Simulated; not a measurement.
# VAgO₃: O-17 NMR of the central transition

Cell: a computed structure from the Materials Project (it need not be an observed phase), taken as it stands.

Space group C2/c (No. 15); a = 10.5175, b = 9.8942, c = 5.4718 Å, β = 102.33°.

| site | Wyckoff | site symmetry | x | y | z |
| --- | --- | --- | --- | --- | --- |
| V | 8f | 1 | 0.8060 | 0.9148 | 0.7167 |
| Ag5 | 4e | 2 | 0.5000 | 0.7324 | 0.7500 |
| Ag6 | 4e | 2 | 0.5000 | 0.9118 | 0.2500 |
| O9 | 8f | 1 | 0.6301 | 0.2719 | 0.6505 |
| O10 | 8f | 1 | 0.1416 | 0.0536 | 0.5711 |
| O13 | 8f | 1 | 0.6428 | 0.9091 | 0.6569 |

One atom of each set is listed; the run and its k-mesh use a cell of 20 atoms with edges of 7.22, 7.22, 5.47 Å.

All values are calculated (DFT, r2SCAN, plane waves and PAW, scalar-relativistic, 500 eV cutoff, Γ-centred 3×3×4 k-points, Fermi–Dirac smearing 0.02 eV), not measured.

O-17 has I = 5/2 and Q = -25.58 mb (Pyykkö 2018); at 16.4 T its Larmor frequency is ν₀ = 94.7 MHz. Only the quadrupole interaction is simulated: positions count from each site's isotropic chemical shift, and J coupling is left out, as are shift anisotropy and dipolar coupling, which fast spinning averages.

Task: Give C_Q, η, the quadrupolar product P_Q = |C_Q|(1 + η²/3)^½, the second-order isotropic shift and the breadth of the pattern (fast magic-angle spinning) for each O site.

Result: 

| site | first shell | C_Q (MHz) | η | P_Q (MHz) | δ_QIS (ppm) | breadth (kHz) |
| --- | --- | --- | --- | --- | --- | --- |
| O9 | 1 V at 1.66 Å; also 2 Ag at 2.32–2.41 Å | 2.73 | 0.20 | 2.75 | -5.06 | 1.08 |
| O10 | 2 V at 1.80–1.81 Å, angle 126°; also 1 Ag at 2.63 Å | 2.27 | 0.51 | 2.37 | -3.75 | 0.824 |
| O13 | 1 V at 1.68 Å; also 3 Ag at 2.41–2.45 Å | 2.00 | 0.21 | 2.01 | -2.70 | 0.578 |

δ_QIS = −(ν_Q²/30ν₀²)[I(I+1) − 3/4](1 + η²/3) × 10⁶ ppm with ν_Q = 3|C_Q|/[2I(2I−1)]; it falls as 1/B₀² in ppm, and the breadth as 1/B₀ in kHz.

The largest force is 0.6 eV/Å, so the atoms aren't at the calculated equilibrium and relaxing them would move these values.

Hardware: 1 thread of Intel Xeon 6975P-C (Granite Rapids) (x86_64; 16 cores open to the job, memory cap 2.5 GiB, no GPU), a shared host with a load of 0.4 a core. Wall time 48 s, CPU time 48 s, peak memory 1.3 GiB.
